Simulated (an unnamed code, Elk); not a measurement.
Do two all-electron codes agree on CdSe?

```xyz
2
Lattice="0.0000 3.0703 3.0703 3.0703 0.0000 3.0703 3.0703 3.0703 0.0000" Properties=species:S:1:pos:R:3 pbc="T T T"
Cd    0.0000    0.0000    0.0000
Se    1.5351    1.5351    1.5351
```

Atom numbers follow the list: Cd1, Se2.

Structure from Materials Project entry mp-2691 (possibly hypothetical), not relaxed further.

All numbers are computed: DFT, PBE, all-electron LAPW, scalar-relativistic (unnamed code); DFT, PBE, all-electron APW+lo, Dirac cores, scalar-relativistic bands (Elk 11.2.3 with local patches).

For LAPW: a Γ-centred 8×8×8 k mesh, Fermi–Dirac smearing of 0.03 eV, basis error target 1 meV/atom, no spin polarisation. Elk uses a Γ-centred 7×7×7 k mesh, Fermi–Dirac smearing of 0.0136 eV, R·Kmax = 8 on the mean sphere radius, lmax = 10.

Levels are in eV from the valence-band top of each run, named by the unnamed code's filling and matched by band index.

Task: Give the gap or its absence and band levels at some symmetry points as each program finds them.

Result: Gap: 0.55 eV, direct at Γ.
| quantity | unnamed code | Elk | difference |
| --- | --- | --- | --- |
| band gap (eV) | 0.550 | 0.542 | -0.008 |
| third level below zero at K (-0.375, 0.000, 0.375) | -3.878 | -3.885 | -0.007 |
| highest filled level at K (-0.375, 0.000, 0.375) | -1.435 | -1.437 | -0.002 |
| lowest empty level at K (-0.375, 0.000, 0.375) | 3.719 | 3.717 | -0.002 |
| third level below zero at X (-0.500, -0.500, 0.000) | -3.945 | -3.952 | -0.007 |
| highest filled level at X (-0.500, -0.500, 0.000) | -1.753 | -1.755 | -0.002 |
| lowest empty level at X (-0.500, -0.500, 0.000) | 3.200 | 3.204 | +0.004 |
| third level below zero at L (0.000, 0.000, 0.500) | -4.216 | -4.220 | -0.004 |
| highest filled level at L (0.000, 0.000, 0.500) | -0.708 | -0.709 | -0.001 |
| lowest empty level at L (0.000, 0.000, 0.500) | 2.361 | 2.353 | -0.008 |
| third empty level at L (0.000, 0.000, 0.500) | 6.449 | 6.444 | -0.005 |

Task: How closely do the listed levels (all under 8 eV) agree, and where least?

Result: On average within 4 meV; the largest difference is 8 meV, for the lowest empty level at L (0.000, 0.000, 0.500). Mesh, smearing or basis can differ between the runs, so the differences give a measure of numerical error and don't rank the programs.

Wall-clock times with 2 atoms in the input: unnamed code, 41 s on one thread of Arm Neoverse V1. The times give a sense of scale. Some hosts were shared, so the times are rough. The unnamed code was a development build.
